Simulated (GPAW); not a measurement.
# TiAs (P6_3/mmc) in GPAW: energy-loss spectrum with LDA+U

Aim: the energy-loss spectrum of TiAs with LDA+U.

Everything below comes from runs of GPAW 26.7.0. Logs are shortened: lines on timing, memory, paths and dates and some standing lists are left out, and cuts for length are marked. The log counts tension as positive stress, the text compression.

## 1. The crystal as given

It takes space group P6_3/mmc (No. 194, hexagonal). The conventional cell has a = 3.680 Å, b = 3.680 Å, c = 6.024 Å, α = 90.00°, β = 90.00°, γ = 120.00°. As (site symmetry -6m2) has 6 Ti at 2.60 Å as nearest neighbours. Ti (site symmetry -3m) has 6 As at 2.60 Å as nearest neighbours.

The cell is a database's computed one.

## 2. Energy-loss spectrum, LDA+U

The input, run.py:

```python
import numpy as np
from ase import Atoms
from ase.dft.bandgap import bandgap
from ase.io import write
from gpaw import GPAW, PW
from gpaw.response.df import DielectricFunction

atoms = Atoms(['As', 'As', 'Ti', 'Ti'],
              cell=[[3.6801875022, 0.0, 0.0],
                    [-1.8400937511, 3.1871358676, 0.0],
                    [0.0, 0.0, 6.02366704]],
              scaled_positions=[[0.3333333333, 0.6666666667, 0.25],
                                [0.6666666667, 0.3333333333, 0.75],
                                [0.0, 0.0, 0.0],
                                [0.0, 0.0, 0.5]],
              pbc=True)

calc = GPAW(mode=PW(450),
            xc='LDA',
            kpts={'size': (7, 7, 4), 'gamma': True},
            occupations={'name': 'fermi-dirac', 'width': 0.05},
            setups={'Ti': ':d,7.0'},
            nbands=33,
            convergence={'density': 1e-06},
            maxiter=150,
            txt='gpaw.txt')
atoms.calc = calc
energy = atoms.get_potential_energy()
calc.write('gs.gpw')
write('result.traj', atoms)
print(f'Energy: {energy:.6f} eV')
print('Fermi level:', round(calc.get_fermi_level(), 4), 'eV')
print(f'Gap: {bandgap(calc)[0]:.4f} eV, direct: {bandgap(calc, direct=True)[0]:.4f} eV')

dense = calc.fixed_density(kpts={'size': (6, 6, 3), 'gamma': True},
                           nbands=135, convergence={'bands': 129, 'eigenstates': 1e-7},
                           update_fermi_level=True, txt='dense.txt')
dense.write('dense.gpw', mode='all')

df = DielectricFunction('dense.gpw', frequencies={'type': 'nonlinear', 'domega0': 0.1, 'omega2': 10},
                        eta=0.1, ecut=40, nbands=129, txt='df.txt')
for i, q_c in enumerate([[0.1666666667, 0.0, 0.0], [0.3333333333, 0.0, 0.0]]):
    eels0, eels = df.get_eels_spectrum(xc='RPA', q_c=q_c, filename=f'eels_{i}.csv')
    q = np.linalg.norm(2 * np.pi * np.array(q_c) @ atoms.cell.reciprocal())
    w = df.get_frequencies()
    print(f'|q| = {q:.4f} 1/A: loss peak at {w[eels[w < 45].argmax()]:.3f} eV (below 45 eV)')
```

Potentials or basis: the program's PAW data sets (release 1.2.1) made for this functional, pw.

Run with:

```bash
$ OMP_NUM_THREADS=1 python run.py
```

gpaw.txt:

```text
__  _  _
 | _ |_)|_||  |
 |__||  | ||/\| - 26.7.0

Input parameters:
  mode=PW(ecut=450.00000000000006),
  convergence={'density': 1e-06},
  kpts=MonkhorstPack(size=(7, 7, 4), gamma=True),
  maxiter=150,
  nbands=33,
  occupations=Occupations(name='fermi-dirac', width=0.05),
  setups={'Ti': ':d,7.0'},
  xc=XC(name='LDA')

Diagonalizing LCAO Hamiltonian
Converting LCAO to pw mode

            As

       Tis

       Ti

Atoms  # Å, Bohr magnetons
|   | symbol |         x |        y |        z |    initial magnetic moments |
|---|--------|-----------|----------|----------|-----------------------------|
| 0 |     As | -0.000000 | 2.124757 | 1.505917 | ( 0.0000,  0.0000,  0.0000) |
| 1 |     As |  1.840094 | 1.062379 | 4.517750 | ( 0.0000,  0.0000,  0.0000) |
| 2 |     Ti |  0.000000 | 0.000000 | 0.000000 | ( 0.0000,  0.0000,  0.0000) |
| 3 |     Ti |  0.000000 | 0.000000 | 3.011834 | ( 0.0000,  0.0000,  0.0000) |

Unit cell  # Å
| periodic |         x |        y |        z |  lengths |     angles |
|----------|-----------|----------|----------|----------|------------|
|      yes |  3.680188 | 0.000000 | 0.000000 | 3.680188 |  90.000000 |
|      yes | -1.840094 | 3.187136 | 0.000000 | 3.680188 |  90.000000 |
|      yes |  0.000000 | 0.000000 | 6.023667 | 6.023667 | 120.000000 |

Number of symmetries: 12
Symmetry operations  # r_c * U_cc + t_c -> r_c
|    | kind |            matrix            |
|----|------|------------------------------|
|  0 |  σ   |  1, 1, 0,  0,-1, 0,  0, 0, 1 |
|  1 |  S6  |  1, 1, 0, -1, 0, 0,  0, 0,-1 |
|  2 |  E   |  1, 0, 0,  0, 1, 0,  0, 0, 1 |
|  3 |  C2  |  1, 0, 0, -1,-1, 0,  0, 0,-1 |
|  4 |  C2  |  0, 1, 0,  1, 0, 0,  0, 0,-1 |
|  5 |  C3  |  0, 1, 0, -1,-1, 0,  0, 0, 1 |
|  6 |  S6  |  0,-1, 0,  1, 1, 0,  0, 0,-1 |
|  7 |  σ   |  0,-1, 0, -1, 0, 0,  0, 0, 1 |
|  8 |  σ   | -1, 0, 0,  1, 1, 0,  0, 0, 1 |
|  9 |  i   | -1, 0, 0,  0,-1, 0,  0, 0,-1 |
| 10 |  C3  | -1,-1, 0,  1, 0, 0,  0, 0, 1 |
| 11 |  C2  | -1,-1, 0,  0, 1, 0,  0, 0,-1 |

BZ-sampling:
  Number of BZ points: 196
  Number of IBZ points: 28

  Monkhorst-Pack size: [7, 7, 4]
  Monkhorst-Pack shift: [0.0, 0.0, 0.125]

K-points  # in reciprocal-cell coordinates
|     |                                coordinates |     weight |
|-----|--------------------------------------------|------------|
|   0 | (  0.00000000,   0.00000000,   0.00000000) | 0.00510204 |
|   1 | (  0.00000000,   0.00000000,   0.25000000) | 0.01020408 |
|   2 | (  0.00000000,   0.00000000,   0.50000000) | 0.00510204 |
|   3 | (  0.14285714,   0.00000000,  -0.25000000) | 0.03061224 |
|   4 | (  0.14285714,   0.00000000,   0.00000000) | 0.03061224 |
|   5 | (  0.14285714,   0.00000000,   0.25000000) | 0.03061224 |
|   6 | (  0.14285714,   0.00000000,   0.50000000) | 0.03061224 |
|   7 | (  0.28571429,  -0.14285714,   0.00000000) | 0.03061224 |
|   8 | (  0.28571429,  -0.14285714,   0.25000000) | 0.06122449 |
|   9 | (  0.28571429,  -0.14285714,   0.50000000) | 0.03061224 |
| ... |                                            |            |
|  27 | (  0.42857143,   0.42857143,   0.50000000) | 0.03061224 |

Plane wave coefficients: 1546
Cutoff: 450.00000000000006 eV

Spin-components: 1 (collinear spins)
Bands:           33
Projectors:      22
Spin-degeneracy: 2
Datatype:        complex128

Parallelization:
  kpt:    1
  domain: 1
  band:   1

Density:
  Valence electrons: 34.0
  Components: 1
  Grid points: [20 20 30]
  Charge: 0.0  # |e|

Potential:
  Grid points: [20 20 30]

species:
  As:
    name:    Arsenic
    Z:       33.0
    valence: 5
    core:    28
    charge:  0.0  # [|e|]
    compensation charges:
      type: gauss
      rc: 0.33  # [Å]
      lmax: 2
    cutoffs:
      filter: 1.87  # [Å]
      core: 2.96  # [Å]
    projectors
    | kind |    occ | energy [eV] | rcut [Å] |
    |------|--------|-------------|----------|
    |   4s |  2.000 |     -14.691 |    1.058 |
    |   4p |  3.000 |      -5.342 |    1.058 |
    |    s |        |      12.520 |    1.058 |
    |    p |        |      21.869 |    1.058 |
    |    d |        |       0.000 |    1.058 |

    Using partial waves for As as LCAO basis

  Ti:
    name:    Titanium
    Z:       22.0
    valence: 12
    core:    10
    charge:  0.0  # [|e|]
    Hubbard: {U: 7.0,  # eV
              l: 2,
              scale: True}
    compensation charges:
      type: gauss
      rc: 0.38  # [Å]
      lmax: 2
    cutoffs:
      filter: 2.23  # [Å]
      core: 1.02  # [Å]
    projectors
    | kind |    occ | energy [eV] | rcut [Å] |
    |------|--------|-------------|----------|
    |   3s |  2.000 |     -62.257 |    1.270 |
    |   4s |  2.000 |      -4.593 |    1.270 |
    |   3p |  6.000 |     -38.791 |    1.058 |
    |   4p |  0.000 |      -1.536 |    1.058 |
    |   3d |  2.000 |      -4.463 |    1.058 |
    |    d |        |      22.748 |    1.058 |

    Using partial waves for Ti as LCAO basis

Reference energy: -169187.713766  # eV

eigensolver:
  PPCG
  Converge bands: occupied
  niter=2

density mixing:
  MSR1-Mixer
  Pratt-step length: 0.05
  Maximum mixing coefficient: 0.75
  Old densities: 10
  SVD Regularization: 0.005
  Good broyden scale: 1.0
  Trust region scale: 1.0
  Backstep threshold: 4.0
  History deletion threshold: 6.0
  Fourier metric: weight=20.0, sigma=0.015

occupation numbers:
  Fermi-Dirac:
    width: 0.0500  # eV

poisson solver:
  ecut: 3600.0000000000005  # eV

xc functional:
  name: None

convergence criteria:
- Maximum integral of absolute [dens]ity change: 1e-06 electrons / valence electron
- Maximum [total energy] change in last 3 cyles: 0.0005 eV / valence electron
- Maximum integral of absolute [eigenst]ate change: 4e-08 eV^2 / valence electron
maximum number of iterations: 150

SCF iterations
|iter     | |      energy | eigst |  dens |
|---------|-|-------------|-------|-------|
|iter:   1| |  -20.837779 | +0.43 |       |
|iter:   2| |  -20.196728 | -2.14 | -0.97 |
|iter:   3| |  -18.635298 | -0.81 | -1.02 |
|iter:   4| |  -18.600983 | -2.36 | -1.52 |
|iter:   5| |  -18.682402 | -2.59 | -1.83 |
|iter:   6| |  -18.755936 | -2.97 | -2.25 |
|iter:   7| |  -18.756024 | -3.87 | -2.14 |
|iter:   8| |  -18.776396 | -3.57 | -2.28 |
|iter:   9| |  -18.783999 | -3.86 | -2.76 |
|iter:  10| |  -18.785264c| -4.33 | -3.18 |
|iter:  11| |  -18.785429c| -4.97 | -3.49 |
|iter:  12| |  -18.785407c| -6.24 | -3.74 |
|iter:  13| |  -18.785416c| -7.03 | -4.04 |
|iter:  14| |  -18.785479c| -6.26 | -3.90 |
|iter:  15| |  -18.785441c| -6.48 | -3.95 |
|iter:  16| |  -18.785471c| -7.11 | -4.12 |
|iter:  17| |  -18.785458c| -6.84 | -3.78 |
|iter:  18| |  -18.785453c| -7.02 | -3.61 |
|iter:  19| |  -18.785498c| -6.80 | -3.99 |
|iter:  20| |  -18.785447c| -6.65 | -3.92 |
|iter:  21| |  -18.785413c| -6.63 | -4.08 |
|iter:  22| |  -18.785458c| -6.57 | -4.18 |
|iter:  23| |  -18.785516c| -6.43 | -4.07 |
|iter:  24| |  -18.785476c| -6.57 | -3.65 |
|iter:  25| |  -18.785461c| -6.69 | -3.52 |
|iter:  26| |  -18.785497c| -6.42 | -3.97 |
|iter:  27| |  -18.785471c| -6.72 | -3.93 |
|iter:  28| |  -18.785438c| -6.58 | -3.92 |
|iter:  29| |  -18.785414c| -6.65 | -4.20 |
|iter:  30| |  -18.785400c| -6.71 | -4.37 |
|iter:  31| |  -18.785400c| -7.55c| -4.71 |
|iter:  32| |  -18.785401c| -7.80c| -5.05 |
|iter:  33| |  -18.785401c| -7.70c| -5.22 |
|iter:  34| |  -18.785402c| -8.24c| -5.70 |
|iter:  35| |  -18.785402c| -8.84c| -5.51 |
|iter:  36| |  -18.785402c| -9.35c| -5.64 |
|iter:  37| |  -18.785402c| -9.09c| -5.82 |
|iter:  38| |  -18.785402c| -8.63c| -5.61 |
|iter:  39| |  -18.785402c| -8.75c| -5.55 |
|iter:  40| |  -18.785402c| -8.63c| -5.44 |
|iter:  41| |  -18.785402c| -8.91c| -5.82 |
|iter:  42| |  -18.785402c| -9.31c| -5.98 |
|iter:  43| |  -18.785402c| -9.17c| -6.14c|

Converged in 43 steps
Energy contributions relative to reference atoms: (reference = -169187.713766)

Energy contributions:
  Kinetic:          41.293514
  Coulomb:         -40.627343
  Zero:              0.154774
  External:          0.000000
  Xc:              -19.596668
  Entropy:          -0.019361
  Spinorbit:         0.000000
  ----------------------------
  Free energy:     -18.795083
  Extrapolated:    -18.785402

dipole moment: (-11.848214, -20.521708, -19.392957)  # |e|*Ang

Fermi level: 8.934
Eigenvalues  # (at kpt = [0.000, 0.000, 0.000])
| band index |      eig [eV] | occ [0-2] |
|------------|---------------|-----------|
|          0 |       -49.939 |     2.000 |
|        ... |               |           |
|          6 |       -26.143 |     2.000 |
|          7 |       -25.881 |     2.000 |
|          8 |        -4.208 |     2.000 |
|          9 |        -2.045 |     2.000 |
|         10 |         2.442 |     2.000 |
|         11 |         6.105 |     2.000 |
[... 8 lines left out ...]
|         20 |         9.666 |     0.000 |
|         21 |        11.030 |     0.000 |
|        ... |               |           |
|         32 |        20.398 |     0.000 |

No gap
No difference between direct/indirect transitions
# Writing to gs.gpw (mode='')
```

Wall time 9.3 min (1 thread of Intel Xeon Platinum 8259CL at 2.50GHz (Skylake/Cascade Lake), shared host); peak memory 0.41 GiB.

What came out:

```yaml
Free_energy: -18.7951 eV
Band_gap_on_the_k_mesh: none (metal or under the smearing width)
```

Caveat: the highest transitions drop out of the frequency grid; response on these states lacks terms of the Hamiltonian; the Lanczos chain is short for so many electrons, so humps in the spectrum may be artefacts; U without spin polarisation on a metal has little footing; the U is typed as a test and isn't derived for this compound.
